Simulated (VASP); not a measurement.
# HgSe (Fm-3m) in VASP: further runs

The runs below take HgSe through single point, with PBE.

All numbers are computed with VASP 6.6.1; they aren't measurements. Logs are shortened: lines on timing, memory, paths and dates and some standing lists are left out, and cuts for length are marked.

### Step 1. The undisturbed crystal

It takes space group Fm-3m (No. 225, cubic). Conventional cell: a = 5.809 Å, b = 5.809 Å, c = 5.809 Å, α = 90.00°, β = 90.00°, γ = 90.00°. Hg (site symmetry m-3m) is surrounded by 6 Se at 2.90 Å. Se (site symmetry m-3m) has 6 Hg at 2.90 Å as nearest neighbours.

Measurements of this composition are mostly on another form, of space group No. 216.

### Step 2. Single point, PBE, 23.53 Å³/atom (strain = -0.04)

The input, INCAR:

```
SYSTEM = HgSe
ALGO = Normal ; EDIFF = 1E-6
ENCUT = 520 ; GGA = PE
ISIF = 2 ; ISMEAR = -1
LASPH = .True. ; LCHARG = .True.
LELF = .True. ; LREAL = .False.
LVHAR = .True. ; LWAVE = .False.
NBANDS = 16 ; NELM = 100
PREC = Accurate ; SIGMA = 0.05
```

The input, KPOINTS:

```
k-points
0
Gamma
  8 8 8
  0 0 0
```

The input, POSCAR:

```
HgSe
1.0
    0.0000000000      2.9046120000      2.7884275200
    2.9046120000      0.0000000000      2.7884275200
    2.9046120000      2.9046120000      0.0000000000
Hg Se
1 1
Direct
    0.0000000000      0.0000000000      0.0000000000
    0.5000000000      0.5000000000      0.5000000000
```

Potentials or basis: VASP PAW PBE potentials, release 64 (Hg, Se).

Run with:

```sh
> cat potpaw_PBE.64/Hg/POTCAR potpaw_PBE.64/Se/POTCAR > POTCAR
> mpirun -np 1 vasp_std > vasp.out
```

OUTCAR:

```text
SYSTEM = HgSe
   EDIFF = 1E-6
   ENCUT = 520
   GGA = PE
   ISIF = 2
   ISMEAR = -1
   LASPH = .True.
   LREAL = .False.
   NELM = 100
   PREC = Accurate

 ion  position               nearest neighbor table
   1  0.000  0.000  0.000-   2 2.79   2 2.79   2 2.90   2 2.90   2 2.90   2 2.90
   2  0.500  0.500  0.500-   1 2.79   1 2.79   1 2.90   1 2.90   1 2.90   1 2.90

  LATTYP: Found a body centered tetragonal cell.
 ALAT       =     4.1077416838
 C/A-ratio  =     1.3576450199

  Lattice vectors:

 A1 = (   0.0000000000,  -2.9046120000,  -2.7884275200)
 A2 = (   0.0000000000,   2.9046120000,  -2.7884275200)
 A3 = (   2.9046120000,   0.0000000000,   2.7884275200)

Analysis of symmetry for initial positions (statically):
=====================================================================
 Subroutine PRICEL returns:
 Original cell was already a primitive cell.

 Routine SETGRP: Setting up the symmetry group for a
 body centered tetragonal supercell.

 Subroutine GETGRP returns: Found 16 space group operations
 (whereof 16 operations were pure point group operations)
 out of a pool of 16 trial point group operations.

The static configuration has the point symmetry D_4h.

Analysis of symmetry for dynamics (positions and initial velocities):
=====================================================================
 Subroutine PRICEL returns:
 Original cell was already a primitive cell.

 Routine SETGRP: Setting up the symmetry group for a
 body centered tetragonal supercell.

 Subroutine GETGRP returns: Found 16 space group operations
 (whereof 16 operations were pure point group operations)
 out of a pool of 16 trial point group operations.

The dynamic configuration has the point symmetry D_4h.

 Subroutine INISYM returns: Found 16 space group operations
 (whereof 16 operations are pure point group operations),
 and found     1 'primitive' translations

----------------------------------------------------------------------------------------

                                     Primitive cell

  volume of cell :      47.0506

  direct lattice vectors                    reciprocal lattice vectors
     0.000000000  2.904612000  2.788427520    -0.172140031  0.172140031  0.179312532
     2.904612000  0.000000000  2.788427520     0.172140031 -0.172140031  0.179312532
     2.904612000  2.904612000  0.000000000     0.172140031  0.172140031 -0.179312532

  length of vectors
     4.026425078  4.026425078  4.107741684     0.302353047  0.302353047  0.302353047

[... 80 lines left out ...]
   EDIFF  = 0.1E-05   stopping-criterion for ELM
   LREAL  =      F    real-space projection
   EDIFFG = 0.1E-04   stopping-criterion for IOM
   NSW    =      0    number of steps for IOM
   IBRION =     -1    ionic relax: 0-MD 1-quasi-New 2-CG
   NFREE  =      0    steps in history (QN), initial steepest desc. (CG)
   ISIF   =      2    stress and relaxation
   ISYM   =      2    0-nonsym 1-usesym 2-fastsym
   POTIM  = 0.5000    time-step for ionic-motion
   TEBEG  =    0.0;   TEEND  =   0.0 temperature during run
   PSTRESS=    0.0 pullay stress
   NELECT =      18.0000    total number of electrons
   NUPDOWN=      -1.0000    fix difference up-down
   EMIN   =  10.00;   EMAX   =-10.00  energy-range for DOS
   EFERMI =   0.00;   METHOD = LEGACY
   ISMEAR =    -1;   SIGMA  =   0.05  broadening in eV -4-tet -1-fermi 0-gaus
   EFERMI_NEDOS =   21; number of points for ismear=-14 and -15
   IALGO  =     38    algorithm
   IMIX   =      4    mixing-type and parameters
     AMIX     =   0.40;   BMIX     =  1.00
     AMIX_MAG =   1.60;   BMIX_MAG =  1.00
  volume/ion in A,a.u.               =      23.53       158.76
  Fermi-wavevector in a.u.,A,eV,Ry     =   1.188440  2.245825 19.216716  1.412389
  Thomas-Fermi vector in A             =   2.324569
   LORBIT       =      0    0 simple, 1 ext, 2 COOP (PROOUT), +10 PAW based schemes
   GGA     = PE    functional components
   LHFCALC =     F    Hartree Fock is set to
   AEXX    =    0.0000 exact exchange contribution
   IVDW    =     0    specifies the selected vdW correction
   LEPSILON=     F    determine dielectric tensor
   LRPA    =     F    only Hartree local field effects (RPA)
 non-spin polarized calculation
  energy-cutoff  :      520.00
  volume of cell :       47.05
 maximum number of plane-waves:      1287
 NGX is ok and might be reduce to    30
   NGX = 15   NGY = 15   NGZ = 15

 number of electron      18.0000001 magnetization

 Free energy of the ion-electron system (eV)
  ---------------------------------------------------
  ext. energy  EPLUGINS =         0.00000000
  ---------------------------------------------------
  free energy    TOTEN  =        -3.76284705 eV

  energy without entropy =       -3.75477673  energy(sigma->0) =       -3.75881189

 E-fermi :   3.0413     XC(G=0): -10.2273

 val. band max:        3.0408081194   @ k =   0.5000  -0.0000   0.0000
 cond. band min:       3.0809660214   @ k =  -0.2500   0.0000   0.1250
 fundamental gap:      0.0401579020
 Fermi energy:         3.0413466621

 k-point     1 :       0.0000    0.0000    0.0000
  band No.  band energies     occupation
      1     -10.5847      2.00000
      2      -3.5454      2.00000
      3      -3.5310      2.00000
      4      -3.5310      2.00000
      5      -3.4835      2.00000
      6      -3.4223      2.00000
[... 433 lines left out ...]
      3      -3.8357      2.00000
      4      -3.7439      2.00000
      5      -3.3188      2.00000
      6      -3.2500      2.00000
[... 8 lines left out ...]
     15      14.6317      0.00000
     16      15.3729      0.00000

 [... further k-points ...]

------------------------ aborting loop because EDIFF is reached ----------------------------------------

  FORCE on cell =-STRESS in cart. coord.  units (eV):
  Direction    XX          YY          ZZ          XY          YZ          ZX
  --------------------------------------------------------------------------------------
  -------------------------------------------------------------------------------------
  Total        0.5577958      0.5577958      1.2020397      0.0000000     -0.0000000     -0.0000000
  in kB       18.9941652     18.9941652     40.9320760      0.0000000     -0.0000000     -0.0000000
  external PRESSURE =      26.3068022 kB  Pullay stress =       0.0000000 kB

 VOLUME and BASIS-vectors are now :
 -----------------------------------------------------------------------------
  energy-cutoff  :      520.00
  volume of cell :       47.05
      direct lattice vectors                 reciprocal lattice vectors
     0.000000000  2.904612000  2.788427520    -0.172140031  0.172140031  0.179312532
     2.904612000  0.000000000  2.788427520     0.172140031 -0.172140031  0.179312532
     2.904612000  2.904612000  0.000000000     0.172140031  0.172140031 -0.179312532

 POSITION                                       TOTAL-FORCE (eV/Angst)
 -----------------------------------------------------------------------------------
      0.00000      0.00000      0.00000        -0.000000      0.000000      0.000000
      2.90461      2.90461      2.78843         0.000000      0.000000     -0.000000
 -----------------------------------------------------------------------------------
    total drift:                               -0.000000      0.000000      0.000000

  FREE ENERGIE OF THE ION-ELECTRON SYSTEM (eV)
  ---------------------------------------------------
  free  energy   TOTEN  =        -3.7628470506 eV

  energy  without entropy=       -3.7547767304  energy(sigma->0) =       -3.75881189
```

Run time: 60 s. Hardware: 1 thread of Intel Xeon Platinum 8175M at 2.50GHz (Skylake/Cascade Lake), shared host; peak memory 0.2 GiB.

Results:

```
Free energy            : -3.7628 eV
Pressure               : 2.6 GPa
Band gap on the k mesh : none (metal or under the smearing width)
```

### Step 3. Single point, PBE, 24.02 Å³/atom (strain = -0.02)

INCAR is that of step 2.

KPOINTS is that of step 2.

The input, POSCAR:

```
HgSe
1.0
    0.0000000000      2.9046120000      2.8465197600
    2.9046120000      0.0000000000      2.8465197600
    2.9046120000      2.9046120000      0.0000000000
Hg Se
1 1
Direct
    0.0000000000      0.0000000000      0.0000000000
    0.5000000000      0.5000000000      0.5000000000
```

Potentials or basis: VASP PAW PBE potentials, release 64 (Hg, Se).

Run with:

```sh
> cat potpaw_PBE.64/Hg/POTCAR potpaw_PBE.64/Se/POTCAR > POTCAR
> mpirun -np 1 vasp_std > vasp.out
```

Wall time 64 s (1 thread of Intel Xeon Platinum 8175M at 2.50GHz (Skylake/Cascade Lake), shared host); peak memory 0.2 GiB.

Results (log left out):

| Quantity | Value |
| --- | --- |
| Free energy | -3.7798 eV |
| Pressure | 1.1 GPa |
| Band gap on the k mesh | none (metal or under the smearing width) |
